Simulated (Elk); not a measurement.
**BeS: functional and spin–orbit coupling in an all-electron code**

```
CELL_PARAMETERS angstrom
0.00000 2.43515 2.43515
2.43515 0.00000 2.43515
2.43515 2.43515 0.00000
ATOMIC_POSITIONS crystal
Be 0.00000 0.00000 0.00000
S 0.25000 0.25000 0.25000
```

Atom numbers follow the list: Be1, S2.

Structure from Materials Project entry mp-422 (possibly hypothetical), not relaxed further.

These are results of DFT, PBE, all-electron APW+lo, Dirac cores, scalar-relativistic bands (Elk 11.2.3 with local patches), not measurements.

The runs use a Γ-centred 10×10×10 k mesh, Fermi–Dirac smearing of 0.0136 eV, R·Kmax = 8 on the mean sphere radius, lmax = 10, no spin polarisation; local orbitals for empty d or f shells were added to the species files; no run of a second program bears this one out, and levels, gaps and moments can depend on Elk's basis and start.

Sphere radii are held at Be 1.64, S 2.01 bohr in all runs.

```json
{"run": "base (PBE)", "gap on the k mesh (eV)": "3.14", "sphere charge Be1 (e)": "2.602", "sphere charge S2 (e)": "14.056"}
{"run": "spin-orbit coupling on", "gap on the k mesh (eV)": "3.11", "sphere charge Be1 (e)": "2.602", "sphere charge S2 (e)": "14.056"}
{"run": "TB-mBJ exchange potential", "gap on the k mesh (eV)": "?", "sphere charge Be1 (e)": "?", "sphere charge S2 (e)": "?"}
```

Task: Give the missing entry: row "TB-mBJ exchange potential", column "sphere charge Be1 (e)".

Result: 2.545.

Task: Fill in "sphere charge S2 (e)" for the row "TB-mBJ exchange potential".

Result: 14.124.

Task: Give the missing entry: row "TB-mBJ exchange potential", column "gap on the k mesh (eV)".

Result: 4.17.

TB-mBJ is a potential without an energy functional, made for band gaps.

Run times: 3 timed runs behind this (inputs of 2 atoms) took 2.4 to 3.7 min of wall time each, on one thread of Arm Neoverse N1. Launch command: `OMP_NUM_THREADS=1 elk`. The hosts were shared with other jobs, which can slow a run.
